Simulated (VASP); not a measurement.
GaAs: elastic constants with LDA

GaAs:

```
As Ga
1.0
     3.99359    0.00000    0.00000
    -1.99680    3.45855    0.00000
     0.00000    0.00000    6.58611
As Ga
2 2
Direct
  0.66667 0.33333 0.87402
  0.33333 0.66667 0.37402
  0.66667 0.33333 0.49998
  0.33333 0.66667 0.99998
```

Measurements of this composition are mostly on another form, of space group No. 216.

| Quantity | Value |
| --- | --- |
| Program | VASP 6.6.1 |
| Task | elastic constants |
| Functional | LDA |
| Potentials or basis | VASP PAW LDA potentials, release 64 (As, Ga_d) |
| Cutoff | 600 eV |
| k mesh | 6 × 6 × 3 |
| Occupations | fermi-dirac, width 0.05 eV |
| Spin | no spin polarisation |
| Ions in elastic constants | relaxed |
| Further INCAR settings | ALGO = Normal; EDIFF = 1e-08; IBRION = 6; POTIM = 0.015; NSW = 1; ISIF = 3 |

| Property | Result |
| --- | --- |
| Relaxed volume | 22.06 Å³/atom |
| Relaxed cell | a = 3.954 Å, b = 3.954 Å, c = 6.517 Å, α = 90.00°, β = 90.00°, γ = 120.00° |
| Space group after relaxing (to 0.05 Å) | P6_3mc (No. 186) |
| Voigt bulk modulus | 74 GPa |
| Highest phonon frequency at Γ, LO-TO splitting left out | 270 cm⁻¹ |

Step by step:
```
step  energy change (eV)  largest force (eV/Å)  pressure (GPa)  volume (Å³)
   1              0.0000                0.0054           -2.10        90.97
   2             -0.0150                0.0062            1.00        87.09
   3             -0.0185                0.0059           -0.01        88.23
   4             -0.0185                0.0058            0.06        88.18
   5             -0.0185                0.0002           -0.03        88.27
   6             -0.0185                0.0023            0.00        88.24
   7             -0.0185                0.0007            0.00        88.23
```

Final structure:
```cif
data_structure
_symmetry_space_group_name_H-M 'P 1'
_symmetry_Int_Tables_number 1
_cell_length_a 3.9541
_cell_length_b 3.9541
_cell_length_c 6.5166
_cell_angle_alpha 90.000
_cell_angle_beta 90.000
_cell_angle_gamma 120.000
_cell_volume 88.23
loop_
_atom_site_label
_atom_site_type_symbol
_atom_site_fract_x
_atom_site_fract_y
_atom_site_fract_z
_atom_site_occupancy
As1 As 0.66667 0.33333 0.87395 1
As2 As 0.33333 0.66667 0.37395 1
Ga1 Ga 0.66667 0.33333 0.50005 1
Ga2 Ga 0.33333 0.66667 0.00005 1
```

Phonon frequencies in cm⁻¹ (negative: imaginary):
| q point | frequencies |
| --- | --- |
| (0.000, 0.000, 0.000) | 0 0 0 54 54 207 238 258 258 269 270 270 |

Elastic tensor in Voigt notation (GPa, in the Cartesian axes of the cell as first typed):
```
141  49  31   0   0   0
 49 141  31   0   0   0
 31  31 165   0   0   0
  0   0   0  36   0   0
  0   0   0   0  36   0
  0   0   0   0   0  46
```

Clamped-ion elastic tensor (GPa):
```
169  37  16   0   0   0
 37 169  16   0   0   0
 16  16 191   0   0   0
  0   0   0  46   0   0
  0   0   0   0  46   0
  0   0   0   0   0  66
```

Wall time 13 min on 1 thread of Intel(R) Xeon(R) Platinum 8375C CPU @ 2.90GHz (Ice Lake), with other jobs on the host, peak memory 0.37 GiB.
